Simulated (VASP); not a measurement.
# AlAs (F-43m) in VASP: a series of runs

One crystal, AlAs, is run at these levels: PBE; tasks: G0W0 quasiparticle levels.

Program: VASP 6.6.1. These are calculated values, not measurements. Logs are shortened: lines on timing, memory, paths and dates and some standing lists are left out, and cuts for length are marked.

### 1 The structure

Symmetry: F-43m, No. 216, cubic system. Conventional cell: a = 5.661 Å, b = 5.661 Å, c = 5.661 Å, α = 90.00°, β = 90.00°, γ = 90.00°. As (site symmetry -43m) is surrounded by 4 Al at 2.45 Å. Al (site symmetry -43m) has 4 As at 2.45 Å as nearest neighbours.

### 2 G0W0 quasiparticle levels, PBE

POSCAR reads:

```
AlAs
1.0
    0.0000000000      2.8304000000      2.8304000000
    2.8304000000      0.0000000000      2.8304000000
    2.8304000000      2.8304000000      0.0000000000
As Al
1 1
Direct
    0.7500000000      0.7500000000      0.7500000000
    0.0000000000      0.0000000000      0.0000000000
```

INCAR.step1 reads:

```
PREC = Accurate
ENCUT = 450
EDIFF = 1E-8
ISMEAR = 0
SIGMA = 0.01
LREAL = False
LASPH = True
NELM = 60
ALGO = Normal
LWAVE = True
LCHARG = False
GGA = PE
```

INCAR.step2 reads:

```
PREC = Accurate
ENCUT = 450
EDIFF = 1E-8
ISMEAR = 0
SIGMA = 0.01
LREAL = False
LASPH = True
NELM = 1
ALGO = Exact
LWAVE = True
LCHARG = False
GGA = PE
NBANDS = 112
LOPTICS = True
ISTART = 1
```

INCAR.step3 reads:

```
PREC = Accurate
ENCUT = 450
EDIFF = 1E-8
ISMEAR = 0
SIGMA = 0.01
LREAL = False
LASPH = True
ALGO = EVGW0
LWAVE = False
LCHARG = False
GGA = PE
NELMGW = 1
NBANDS = 112
ENCUTGW = 50
NOMEGA = 48
PRECFOCK = Fast
ISTART = 1
NBANDSGW = 12
```

KPOINTS reads:

```
regular mesh
0
Gamma
  3 3 3
```

Potentials or basis: VASP PAW PBE potentials, release 64 (As_GW, Al_GW).

Command:

```
$ cat potpaw_PBE.64/As_GW/POTCAR potpaw_PBE.64/Al_GW/POTCAR > POTCAR
$ cp INCAR.step1 INCAR
$ mpirun -np 1 vasp_std > vasp.out
$ cp INCAR.step2 INCAR
$ mpirun -np 1 vasp_std > vasp.out
$ cp INCAR.step3 INCAR
$ mpirun -np 1 vasp_std > vasp.out
```

OUTCAR:

```text
PREC = Accurate
   ENCUT = 450
   EDIFF = 1E-8
   ISMEAR = 0
   LREAL = False
   LASPH = True
   GGA = PE
   NELMGW = 1
   ENCUTGW = 50
   PRECFOCK = Fast
   ISTART = 1

 Found      4 irreducible k-points:

 Following reciprocal coordinates:
            Coordinates               Weight
  0.000000  0.000000  0.000000      1.000000
  0.333333  0.000000  0.000000      8.000000
  0.333333  0.333333  0.000000      6.000000
 -0.333333  0.333333  0.000000     12.000000
   k-points           NKPTS =      4   k-points in BZ     NKDIM =     27   number of bands    NBANDS=    112
   number of dos      NEDOS =    301   number of ions     NIONS =      2
   total plane-waves  NPLWV =  21952
   dimension x,y,z NGX =    28 NGY =   28 NGZ =   28
   dimension x,y,z NGXF=    56 NGYF=   56 NGZF=   56
   ions per type =               1   1
   NGX,Y,Z   is equivalent  to a cutoff of  11.63, 11.63, 11.63 a.u.
   NGXF,Y,Z  is equivalent  to a cutoff of  23.26, 23.26, 23.26 a.u.
 SYSTEM =  unknown system
   PREC   = accura    normal or accurate (medium, high low for compatibility)
   ISTART =      1    job   : 0-new  1-cont  2-samecut
   ICHARG =      0    charge: 1-file 2-atom 10-const
   ISPIN  =      1    spin polarized calculation?
   LNONCOLLINEAR =      F non collinear calculations
   LSORBIT =      F    spin-orbit coupling
   LASPH  =      T    aspherical Exc in radial PAW
   ENCUT  =  450.0 eV  33.07 Ry    5.75 a.u.   6.92  6.92  6.92*2*pi/ulx,y,z
   NELM   =     60;   NELMIN=  2; NELMDL=  0     # of ELM steps
   EDIFF  = 0.1E-07   stopping-criterion for ELM
   LREAL  =      F    real-space projection
   EDIFFG = 0.1E-06   stopping-criterion for IOM
   NSW    =      0    number of steps for IOM
   IBRION =     -1    ionic relax: 0-MD 1-quasi-New 2-CG
   NFREE  =      0    steps in history (QN), initial steepest desc. (CG)
   ISIF   =      0    stress and relaxation
   ISYM   =      3    0-nonsym 1-usesym 2-fastsym
   POTIM  = 0.5000    time-step for ionic-motion
   TEBEG  =    0.0;   TEEND  =   0.0 temperature during run
   PSTRESS=    0.0 pullay stress
   NELECT =       8.0000    total number of electrons
   NUPDOWN=      -1.0000    fix difference up-down
   EMIN   =  10.00;   EMAX   =-10.00  energy-range for DOS
   EFERMI =   0.00;   METHOD = LEGACY
   ISMEAR =     0;   SIGMA  =   0.01  broadening in eV -4-tet -1-fermi 0-gaus
   EFERMI_NEDOS =   21; number of points for ismear=-14 and -15
   IALGO  =     38    algorithm
   IMIX   =      4    mixing-type and parameters
     AMIX     =   0.40;   BMIX     =  1.00
     AMIX_MAG =   1.60;   BMIX_MAG =  1.00
  volume/ion in A,a.u.               =      22.67       153.02
  Fermi-wavevector in a.u.,A,eV,Ry     =   0.918150  1.735052 11.469706  0.843000
  Thomas-Fermi vector in A             =   2.043199
   LORBIT       =      0    0 simple, 1 ext, 2 COOP (PROOUT), +10 PAW based schemes
   GGA     = PE    functional components
   LHFCALC =     T    Hartree Fock is set to
   PRECFOCK=fast      Normal, Fast or Accurate (Low or Medium for compatibility)
   ENCUT4O =  -1.0   cutoff for four orbital integrals eV
   NKREDX  =     1    reduce k-point grid by
   NKREDY  =     1    reduce k-point grid by
   NKREDZ  =     1    reduce k-point grid by
   AEXX    =    1.0000 exact exchange contribution
   HFSCREEN=    0.0000 screening length (either q_TF or 0.3 A-1)
   HFSCREENC=   0.0000 screening length for correlation (either q_TF or 0.3 A-1)
   ENCUTFOCK=  -1.0 apply spherical cutoff to Coloumb kernel
   IVDW    =     0    specifies the selected vdW correction
   LEPSILON=     F    determine dielectric tensor
   LRPA    =     F    only Hartree local field effects (RPA)
   LRPAFORCE           =     F    calculate RPA forces
   ENCUTGW             =  50.0    cutoff for response function in eV
   ENCUTGWSOFT         =  40.0    soft cutoff for Coulomb kernel in GW response function in eV
   ENCUTLF             =  -1.0    cutoff for local field effects
   NELMGW              =     1    number of iterations in solving QP/BSE equation
   NELMHF              =     1    number of iterations in the inner HF iteration
   NKREDLFX            =     1    NKREDLFY  =   1   NKREDLFZ  =   1
 non-spin polarized calculation
 Gauss-broadening in eV      SIGMA  =   0.01
  energy-cutoff  :      450.00
  volume of cell :       45.35
 maximum number of plane-waves:      1002
  NGX = 16; NGY = 16; NGZ = 16
   NGX = 13   NGY = 13   NGZ = 13
 maximum number of plane-waves:        39
 NGX is ok and might be reduce to    10

 QP shifts <psi_nk| G(iteration)W_0 |psi_nk>: iteration 1
 for sc-GW calculations column KS-energies equals QP-energies in previous step
 and V_xc(KS)=  KS-energies - (<T + V_ion + V_H > + <T+V_H+V_ion>^1  + <V_x>^1)

 k-point   1 :       0.0000    0.0000    0.0000
  band No.  KS-energies  QP-energies   sigma(KS)   V_xc(KS)     V^pw_x(r,r')   Z            occupation Imag(sigma)

      1      -8.3334      -8.6539     -11.3221     -10.8834     -17.8582       0.7306       2.0000       1.2701
      2       3.5353       3.2896     -11.6126     -11.2964     -13.6192       0.7770       2.0000       0.0802
      3       3.5353       3.2896     -11.6126     -11.2964     -13.6192       0.7770       2.0000       0.0802
      4       3.5353       3.2896     -11.6126     -11.2964     -13.6192       0.7770       2.0000       0.0802
      5       5.5669       6.1297      -9.1898      -9.9194      -5.1830       0.7714       0.0000      -0.0865
      6       7.7457       8.0288      -8.7560      -9.1275      -4.4303       0.7619       0.0000      -0.1120
      7       7.7457       8.0288      -8.7560      -9.1275      -4.4303       0.7619       0.0000      -0.1120
      8       7.7457       8.0288      -8.7560      -9.1275      -4.4303       0.7619       0.0000      -0.1120
      9      12.3652      12.2649      -7.5650      -7.4384      -2.1530       0.7924       0.0000      -0.3628
     10      12.4762      12.7499      -8.7086      -9.0745      -3.6484       0.7479       0.0000      -0.2099
     11      12.4762      12.7499      -8.7086      -9.0745      -3.6484       0.7479       0.0000      -0.2099
     12      14.9039      14.7977      -7.7052      -7.5650      -1.9594       0.7574       0.0000      -0.5446

 k-point   2 :       0.3333    0.0000    0.0000
  band No.  KS-energies  QP-energies   sigma(KS)   V_xc(KS)     V^pw_x(r,r')   Z            occupation Imag(sigma)

      1      -7.3745      -7.5563     -11.4928     -11.2376     -17.7919       0.7123       2.0000       1.0598
      2      -0.9944      -1.4520     -10.5900      -9.9704     -13.6264       0.7384       2.0000       0.2060
      3       2.8608       2.5595     -11.4217     -11.0329     -13.5167       0.7747       2.0000       0.0855
      4       2.8608       2.5595     -11.4217     -11.0329     -13.5167       0.7747       2.0000       0.0855
      5       5.8524       6.2079      -8.7882      -9.2496      -4.7830       0.7703       0.0000      -0.0847
      6       8.3245       8.5681      -8.5993      -8.9185      -4.1428       0.7634       0.0000      -0.1274
      7       8.3245       8.5681      -8.5993      -8.9185      -4.1428       0.7634       0.0000      -0.1274
      8      11.0142      11.1911      -8.7088      -8.9467      -3.6930       0.7436       0.0000      -0.2405
      9      12.5134      12.6989      -8.6184      -8.8664      -3.4158       0.7480       0.0000      -0.2801
     10      12.5134      12.6989      -8.6184      -8.8664      -3.4158       0.7480       0.0000      -0.2801
     11      12.8667      12.8640      -7.9045      -7.9010      -2.5536       0.7770       0.0000      -0.3554
     12      17.4350      17.6241      -8.5286      -8.7841      -2.4028       0.7400       0.0000      -0.6755

 k-point   3 :       0.3333    0.3333    0.0000
  band No.  KS-energies  QP-energies   sigma(KS)   V_xc(KS)     V^pw_x(r,r')   Z            occupation Imag(sigma)

      1      -7.0303      -7.1863     -11.5877     -11.3654     -17.7612       0.7019       2.0000       0.9701
      2      -0.7874      -1.1776     -10.8525     -10.3265     -13.8609       0.7418       2.0000       0.1937
      3       1.7176       1.3216     -11.0469     -10.5224     -13.3550       0.7550       2.0000       0.1025
      4       1.7176       1.3216     -11.0469     -10.5224     -13.3550       0.7550       2.0000       0.1025
      5       5.4596       5.5339      -8.0655      -8.1614      -4.0975       0.7740       0.0000      -0.0823
      6       6.4823       6.6379      -8.3269      -8.5278      -4.2607       0.7745       0.0000      -0.0896
      7      11.6514      12.0177      -9.2936      -9.7903      -4.1102       0.7374       0.0000      -0.2600
      8      11.6514      12.0177      -9.2936      -9.7903      -4.1102       0.7374       0.0000      -0.2600
      9      12.5423      13.0037      -9.3766      -9.9869      -4.2387       0.7560       0.0000      -0.2944
     10      14.4171      14.6504      -8.7965      -9.1078      -3.2591       0.7497       0.0000      -0.4002
     11      17.1579      17.2880      -8.3388      -8.5136      -2.2750       0.7442       0.0000      -0.6568
     12      17.7947      17.9404      -8.7339      -8.9271      -2.5870       0.7542       0.0000      -0.7926

 k-point   4 :      -0.3333    0.3333    0.0000
  band No.  KS-energies  QP-energies   sigma(KS)   V_xc(KS)     V^pw_x(r,r')   Z            occupation Imag(sigma)

      1      -6.4706      -6.5635     -11.8734     -11.7393     -17.8755       0.6923       2.0000       0.8592
      2      -1.5716      -2.0398     -10.6138      -9.9714     -13.9439       0.7288       2.0000       0.2363
      3      -0.0238      -0.5314     -10.3345      -9.6572     -12.8616       0.7495       2.0000       0.1481
      4       1.9772       1.6044     -11.1383     -10.6484     -13.3800       0.7610       2.0000       0.0973
      5       6.0685       6.1921      -8.1846      -8.3442      -4.1210       0.7744       0.0000      -0.0884
      6       9.8457      10.1322      -9.0650      -9.4414      -4.5482       0.7610       0.0000      -0.1662
      7      10.7797      11.0820      -8.9103      -9.3165      -3.8466       0.7442       0.0000      -0.2311
      8      11.0998      11.4556      -9.0768      -9.5560      -3.9734       0.7426       0.0000      -0.2399
      9      11.4261      11.7032      -8.8961      -9.2668      -3.8191       0.7474       0.0000      -0.2380
     10      12.3725      12.5584      -8.6184      -8.8635      -3.5306       0.7583       0.0000      -0.2635
     11      17.8105      17.8092      -8.0216      -8.0199      -2.0343       0.7519       0.0000      -0.6925
     12      18.2421      18.2306      -8.1638      -8.1484      -2.0993       0.7480       0.0000      -0.7603
```

Run time: 14 s. Hardware: 1 thread of Intel Xeon 6975P-C (Granite Rapids), shared host; peak memory 0.28 GiB.

The run converged, but some of its settings lie outside the range that counts as converged, so its numbers aren't taken as properties of the crystal.

What came out:

```
Band gap on the k mesh, mean-field level : 1.92 eV, indirect (least direct gap 2.03 eV)
Quasiparticle gap                        : 2.24 eV
Least direct quasiparticle gap           : 2.84 eV
```

Caveat: the k mesh is coarse (spacing up to 0.64 Å⁻¹), so the values aren't converged; bands, screening cutoff and mesh are small and nothing is extrapolated, so the quasiparticle values aren't converged; an odd mesh through Γ misses points on the zone boundary, where band edges often lie.

[end of part 1 of 2]
